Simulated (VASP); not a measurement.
Runs of VASP 6.6.1 on PtSeS. It takes space group P3m1 (No. 156, trigonal). Conventional cell: a = 3.682 Å, b = 3.682 Å, c = 5.426 Å, α = 90.00°, β = 90.00°, γ = 120.00°. Pt (site symmetry 3m) is surrounded by 3 S at 2.44 Å and 3 Se at 2.51 Å. S (site symmetry 3m) is surrounded by 3 Pt at 2.44 Å. Se (site symmetry 3m) is surrounded by 3 Pt at 2.51 Å. The cell comes from a database or a generator and needn't be the stable form of this composition.

| spin | fixed moment (μB) | pressure (GPa) | moment (μB) | largest force (eV/Å) |
| --- | --- | --- | --- | --- |
| collinear, zero start | 0.0 | -10.0 | 0.00 | 0.96 |
| collinear, typed start | - | -10.0 | 0.00 | 0.96 |
| collinear, twin_end start | 4.4 | (a) | 4.40 | 1.30 |
| collinear, typed start | 2.0 | -5.4 | 2.00 | 0.50 |

Alike in all rows: task single point; level PBEsol+U; potentials or basis VASP PAW PBE potentials, release 64 (Pt, S, Se); Pt d U = 8.0 eV; cell as given; k mesh 6 × 6 × 4; cutoff (eV) 520; smearing gaussian 0.05 eV.

**Question.** Estimate the missing entries.

**Answer.** (a) 6.1.

Caveats: the PAW data sets were made with another functional, which shifts forces and pressure a little; this functional lacks dispersion, which binds the layers, so the pressure and a relaxed spacing across them are unreliable; the total moment is fixed, so each spin has its own Fermi level (some runs).

Cost: 4 timed runs behind this (PBEsol+U single point; inputs of 3 atoms) took 2.2 to 3.2 min of wall time each, on one MPI rank of AMD EPYC 7571. Launch command: `mpirun -np 1 vasp_std > vasp.out`. The hosts were shared with other jobs.
